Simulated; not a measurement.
Crystal: CuNi3.

```
Cu Ni
1.0
     1.39521   -1.98715    0.00000
     1.39521    1.98715    0.00000
     0.00000    0.00000    7.93489
Cu Ni
1 3
Direct
  0.00000 0.00000 0.00000
  0.50000 0.50000 0.25469
  0.00000 0.00000 0.50000
  0.50000 0.50000 0.74531
```

The cell comes from a database or a generator and needn't be the stable form of this composition.

Base run:

```yaml
Program: an electronic-structure code
Functional: LDA
Potentials_or_basis: all-electron LAPW, scalar-relativistic
Cutoff: 315 eV
Density_cutoff: 1258 eV
Basis_error_allowed: 0.002 eV/atom
k_mesh: 12 × 12 × 4
Occupations: fermi-dirac, width 0.05 eV
Spin: collinear spin, ferromagnetic start
Starting_moments: "[0.6, 1.0, 1.0, 1.0] μB"
```

Its results: pressure -13.5 GPa; net moment 1.19 μB per cell; site moments Cu +0.02; Ni +0.36, +0.49 μB; largest force 0.038 eV/Å.

**Question.** After a change of settings the same cell gave: pressure -3.8 GPa; net moment 1.86 μB per cell; site moments Cu +0.01; Ni +0.62, +0.73 μB; largest force 0.050 eV/Å. Which change was it?
A. functional from LDA to r2SCAN
B. functional from LDA to PBEsol; basis error allowed from 0.002 eV/atom to 0.001 eV/atom
C. functional from LDA to PBEsol

**Answer.** A.

Not every run made on this cell is shown here.

Wall-clock times with 4 atoms in the input: PBEsol single point, 83 s; LDA band structure, 1.8 min; PBEsol band structure, 2 min; r2SCAN band structure, 2.4 min. They ran on 4 threads of Arm Neoverse V1 or Arm Neoverse V2. Each time covers all that its run computed. The hosts were shared, so the times are rough. The program was a development build.
